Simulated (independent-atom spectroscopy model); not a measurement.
Y₄C₅: microprobe k-ratios

Material: Y₄C₅, density 4.772 g/cm³ (from a DFT-relaxed cell). k-ratios are calculated against notional pure-element standards by Monte Carlo with 8000 tracks; absorption is included, secondary fluorescence is not, and H to Be give no line. Absorption of lines under 1 keV comes from tables that are poor there, so their k-ratios are uncertain by tens of per cent; lines near an edge of the matrix are ill-defined too.

Beam 5 keV at normal incidence, take-off angle 40°.

```
line  mass share (%)  k-ratio  k / mass fraction  escaping fraction  mean depth (nm)
Y Lα            85.6    0.782               0.91               0.97               49
C Kα            14.4   0.0875               0.61               0.36               68
```

Run: 1.4 s of CPU time on 1 thread of Intel(R) Xeon(R) Processor @ 2.60GHz (shared host), peak memory 0.87 GiB. The time includes the standards where they had not yet been cached.
